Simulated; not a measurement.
**SiO$_{2}$: generalised stacking fault**

Method: DFT r2SCAN, scalar-relativistic, plane waves, PAW. Settings: plane waves to 500 eV, k-mesh 5×5×2 (Γ-centred), Gaussian smearing 0.05 eV. No spin polarisation. Energies are free energies at this smearing, counted from the undisturbed cell; pressure is positive in compression.

Zero of the scan (relaxed at this level; this form isn't the usual structure):

```xyz
18
Lattice="-5.0597 0.0000 0.0000 -2.5298 -4.3818 0.0000 0.0000 0.0000 11.0822" Properties=species:S:1:pos:R:3 pbc="T T T"
Si   -3.7948   -2.1909    8.7734
Si   -3.7948   -2.1909    3.2323
Si   -1.2649   -2.1909   10.6204
Si   -1.2649   -2.1909    5.0793
Si   -2.5298    0.0000    6.9264
Si   -2.5298    0.0000    1.3853
O    -1.5805   -0.9125    0.4618
O    -1.5805   -0.9125    6.0028
O    -5.0597   -1.8250    9.6969
O    -5.0597   -1.8250    4.1558
O    -4.1104   -3.4693    7.8499
O    -4.1104   -3.4693    2.3088
O    -6.0090   -3.4693    0.4618
O    -6.0090   -3.4693    6.0028
O    -2.5298   -2.5568    9.6969
O    -2.5298   -2.5568    4.1558
O    -3.4792   -0.9125    7.8499
O    -3.4792   -0.9125    2.3088
```

The cut lies on the cell's a–b face, a (0 0 1) plane (indices in the standard cell, whose axes needn't be the Cartesian ones shown) of area 22.17 Å², between layers 0.92 Å apart. Vector c is tilted by f times 1·a − 1·b (length 5.060 Å) with the atoms' Cartesian places fixed: one unrelaxed fault a cell.

| f | γ (mJ/m²) | shear traction, the slope of γ along the slip (GPa) | gap on the mesh (eV) |
| --- | --- | --- | --- |
| 0.0000 | 0 | 0.0 | 6.30 |
| 0.1000 | 4313 | 189.2 | 5.68 |
| 0.2000 | 17823 | 255.0 | 4.51 |
| 0.3000 | 19271 | -201.2 | 4.48 |
| 0.4000 | 7984 | ? | ? |
| 0.5000 | 4635 | 0.0 | 5.65 |

By symmetry 0.6000 repeats 0.4000, 0.8000 repeats 0.2000, 0.7000 repeats 0.3000, 0.9000 repeats 0.1000 in energy, with the opposite slope along the path.

(1) Give the withheld values.

Results:

(1) shear traction, the slope of γ along the slip (GPa) at f = 0.4000: -155.3; gap on the mesh (eV) at f = 0.4000: 5.39.

Cost: 6 runs of about 5.5 core-minutes in all, on Oxide Virtual Turin-like Processor (Zen 5) (shared hosts).